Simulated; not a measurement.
Runs of the program on SrGaSnH. It takes space group P3m1 (No. 156, trigonal). Conventional cell: a = 4.483 Å, b = 4.483 Å, c = 5.191 Å, α = 90.00°, β = 90.00°, γ = 120.00°. Sn (site symmetry 3m) has 3 Ga at 2.70 Å as nearest neighbours. Sr (site symmetry 3m) is surrounded by 3 H at 2.61 Å. Ga (site symmetry 3m) has 1 H at 1.74 Å as nearest neighbours. H (site symmetry 3m) has 1 Ga at 1.74 Å as nearest neighbours.

```csv
cell,target pressure (GPa),gap on the mesh (eV),pressure (GPa),largest force (eV/Å)
relaxed to 10 GPa,10,(b),10.0,0.01
relaxed,0,0.52,0.0,-
relaxed to 2 GPa,2,0.57,2.0,0.01
relaxed to 20 GPa,20,0.70,20.0,-
relaxed to 5 GPa,5,(a),5.0,0.01
relaxed to 30 GPa,30,none,30.0,-
```

Alike in all rows: task relaxation of cell and atoms; level PBE; potentials or basis built-in PAW; no spin polarisation; k mesh 7 × 7 × 5; cutoff (eV) 420; smearing fermi-dirac 0.05 eV.

Task: Fill in the values left out.

Result: (a) 0.64; (b) 0.74.

Caveats: the plane-wave basis is chosen anew once the cell has moved, so the energies of steps on either side of that aren't comparable; odd divisions of the mesh miss points on the zone boundary, where band edges often lie, so the gap on the mesh can be too wide (some runs); spin-orbit coupling is left out, which moves the levels of the heavy elements (some runs).

A k mesh can miss the band edges, and the runs leave out spin-orbit coupling on Ga, Sn, Sr.

A gap of «none» marks a metal or a gap under the smearing width.

Run times: 6 timed runs behind this (PBE cell relaxation; inputs of 4 atoms) took 27 to 97 s of wall time each (median 49 s), on 2 threads of Arm Neoverse V1. Launch command: `dft run input.yaml --threads 2 --pin off --max-ram 5632MiB --backend cpu --events-out ev --progress --plain --runs-dir out`. The hosts were shared, so the times are rough. The program was a development build.
